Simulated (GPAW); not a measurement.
Na2Te in GPAW: convergence with plane-wave cutoff (eV)

Crystal: Na2Te.

```xyz
3
Lattice="0.0000 3.6570 3.6570 3.6570 0.0000 3.6570 3.6570 3.6570 0.0000" Properties=species:S:1:pos:R:3 pbc="T T T"
Te    0.0000    0.0000    0.0000
Na    5.4855    5.4855    5.4855
Na    1.8285    1.8285    1.8285
```

| Quantity | Value |
| --- | --- |
| Program | GPAW 26.7.0 |
| Task | convergence study |
| Functional | PBE |
| Potentials or basis | GPAW PAW data sets (gpaw-data 1.2.1) |
| Cutoff | 300 eV |
| Basis | pw |
| k mesh | 6 × 6 × 6 |
| Occupations | fermi-dirac, width 0.05 eV |
| Spin | no spin polarisation |

These are the settings of the first run; the series varies plane-wave cutoff (eV), with any setting tied to it.

Hardware: 1 thread of Arm Neoverse V2, with other jobs on the host.

| plane-wave cutoff (eV) | energy less the tightest run, at zero smearing (meV/atom) | pressure (GPa) | SCF cycles | CPU time (s) | peak memory (GiB) |
| --- | --- | --- | --- | --- | --- |
| 300 | 27.00 | -0.38 | 9 | 7.7 | 0.14 |
| 350 | 10.21 | -0.07 | 9 | 9.1 | 0.14 |
| 400 | 4.70 | 0.05 | 9 | 9.6 | 0.15 |
| 500 | 1.29 | 0.10 | 9 | 13 | 0.16 |
| 600 | 0.28 | 0.12 | 9 | 18 | 0.18 |
| 700 | 0.12 | 0.13 | 9 | 17 | 0.2 |
| 800 | 0.08 | 0.13 | 9 | 28 | 0.23 |
| 1000 | 0.03 | 0.13 | 9 | 36 | 0.28 |
| 1200 | 0.00 | 0.13 | 9 | 45 | 0.32 |

Against the tightest run, the energy stays within 1 meV/atom from 600 on; the pressure stays within 0.1 GPa from 400 on. The tightest run that finished is the yardstick and may itself not be fully converged.
